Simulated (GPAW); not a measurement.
The system is MnAu.

```xyz
2
Lattice="3.2078 0.0000 0.0000 0.0000 3.2078 0.0000 0.0000 0.0000 3.2078" Properties=species:S:1:pos:R:3 pbc="T T T"
Au    0.0000    0.0000    0.0000
Mn    1.6039    1.6039    1.6039
```

The cell comes from a database or a generator and needn't be the stable form of this composition.

Program: GPAW 26.7.0. Alike in all runs: task band structure; cell as given; cutoff (eV) 600; smearing fermi-dirac 0.05 eV.

**Question.** Order these runs on this cell by their pressure, lowest first.
A. level PBEsol+U; potentials or basis PAW data sets generated in the run's folder for this functional, pw; spin collinear, ferromagnetic start; U Au d U = 1 eV; k mesh 8 × 8 × 8; band points 80
B. level LDA; potentials or basis the program's PAW data sets (release 1.2.1) made for this functional, pw; spin collinear, ferromagnetic start; k mesh 8 × 8 × 8; band points 80
C. level rSCAN; potentials or basis GPAW PAW data sets (gpaw-data 1.2.1), pw; spin collinear, ferromagnetic start, SOC; k mesh 7 × 7 × 7; band points 60; spin axis theta (degrees) 90; spin axis phi (degrees) 0

**Answer.** B (-10.7 GPa), A (-5.0 GPa), C (1.5 GPa).

Caveats: with these Cu and Au data sets, volumes or pressures lay over 1.5 % or 2 GPa off other programs in two to four cells of ten; the U is typed as a test and isn't derived for this compound (some runs); spin-orbit coupling was added after a scalar SCF, so levels and gaps hold it while energy, forces, pressure and moments don't (some runs); the PAW data sets were made with another functional, which shifts forces and pressure a little (some runs).

Not every run made on this cell is shown here.

Wall time of the runs with 2 atoms in the input: PBEsol+U band structure, 73 s on one thread of Arm Neoverse V2; LDA band structure, 87 s on one thread of Arm Neoverse V1; rSCAN band structure, 1.9 min on one thread of Arm Neoverse V2. The times give a sense of scale, and aren't a controlled comparison. The hosts were shared with other jobs, which can slow a run.
